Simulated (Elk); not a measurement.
ZrO$_{2}$ (P4_2/nmc): what TB-mBJ changes

```
Zr O
1.0
     3.59610    0.00000    0.00000
     0.00000    3.59610    0.00000
     0.00000    0.00000    5.17700
Zr O
2 4
Direct
  0.00000 0.00000 0.00000
  0.50000 0.50000 0.50000
  0.00000 0.50000 0.20300
  0.00000 0.50000 0.70300
  0.50000 0.00000 0.29700
  0.50000 0.00000 0.79700
```

Conventional cell: a = 3.596 Å, b = 3.596 Å, c = 5.177 Å, α = 90.00°, β = 90.00°, γ = 90.00°. Zr (atom 1) is surrounded by 8 O at 2.08 to 2.37 Å. Around O (atom 3) lie 4 Zr at 2.08 to 2.37 Å.

Level of theory, where no other is named: LDA, all-electron APW+lo in Elk 11.2.3 with local patches, scalar-relativistic. k mesh 6×6×4, Fermi-Dirac smearing of 0.027 eV, RKmax 7.5. Cell and positions are as listed in the database, not relaxed.

(1) The LDA gap on a 6×6×4 mesh is 3.913 eV. What does the TB-mBJ potential give (6×6×4 mesh)?

(2) What band masses does TB-mBJ give (Cartesian directions; branches that no parabola fits are left out)?

Results:

(1) 5.020 eV with c = 1.406; the least direct gap is 5.088 eV.

(2) 

- Band gap: 5.02 eV

| side | k a (r.l.u.) | k b (r.l.u.) | k c (r.l.u.) | direction | number | level from edge (eV) | band mass (mₑ) |
| --- | --- | --- | --- | --- | --- | --- | --- |
| conduction | 0 | 0 | 0 | x | 1 | 0 | 0.768 |
| conduction | 0 | 0 | 0 | z | 1 | 0 | 2.32 |
| conduction | 0 | 0 | 0 | x+y | 1 | 0 | 0.768 |
| conduction | 0 | 0 | 0 | x+y+z | 1 | 0 | 0.989 |

Known limits: no spin-orbit coupling on heavy atoms; this form is stable only when hot or under pressure; cold crystals distort or take another structure; TB-mBJ has no energy functional, levels alone carry meaning; without spin-orbit coupling, bands that meet at the valence top are not the light and heavy holes of experiment; this read-out of Elk was held against a second program or published values on a few crystals only; TB-mBJ tends to narrow bands, so its masses often come out heavy.

Cost: 4 timed runs behind this (inputs of 6 atoms) needed 12 to 57 s of wall time each, on 2 threads of Intel Xeon Platinum 8375C (Ice Lake). Launch command: `OMP_NUM_THREADS=2 elk`. The hosts were shared with other jobs.
